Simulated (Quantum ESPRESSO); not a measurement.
# TiAu under changes of volume

One of the cells (17.588 Å³/atom); the others are scaled copies at fixed shape and fractional positions:

```
Au Ti
1.0
     2.98648    0.00000    0.00000
    -1.49324    2.58636    0.00000
     0.00000    0.00000    4.55402
Au Ti
1 1
Cartesian
  0.0000 1.7242 2.2770
  0.0000 0.0000 0.0000
```

Measurements of this composition are mostly on another form, of space group No. 51.

```yaml
Program: Quantum ESPRESSO 7.5
Functional: LDA
Potentials_or_basis: GBRV 1.5 LDA
Cutoff: 612 eV
Density_cutoff: 4898 eV
k_mesh: 10 × 10 × 6
Occupations: fermi-dirac, width 0.05 eV
Spin: no spin polarisation
```

| volume (Å³/atom) | energy over the lowest point (meV/atom) | pressure (GPa) |
| --- | --- | --- |
| 16.533 | 0.00 | -3.9 |
| 16.884 | ? | ? |
| 17.236 | 29.47 | -9.3 |
| 17.588 | 52.48 | -11.6 |
| 17.940 | 80.12 | -13.5 |
| 18.291 | 111.75 | -15.3 |
| 18.643 | 146.90 | -16.8 |

What does the run at 16.884 Å³/atom give?

Energy over the lowest point 11.71 meV/atom; pressure -6.8 GPa.

Worked out: A Birch-Murnaghan fit of order 3 (a polynomial in V^(-2/3)) to the other rows has its minimum at 16.13 Å³/atom, just outside them, with B0 = V·E''(V) = 167 GPa and B' = 5.1 at fixed shape and positions, which overstates the stiffness. It gives 11.70 meV/atom at 16.884 Å³/atom, against the run's 11.71, and -dE/dV = -6.8 GPa, against -6.8.

Energies are extrapolated to zero smearing.

Cost: 7 timed runs behind this (LDA single point; inputs of 2 atoms) needed 18 to 21 s of wall time each (median 19 s), on 2 MPI ranks of Arm Neoverse V2. Launch command: `OMP_NUM_THREADS=1 mpirun -n 2 pw.x -nk 2 -in pw.in > pw.out`. The hosts were shared, so the times are rough.
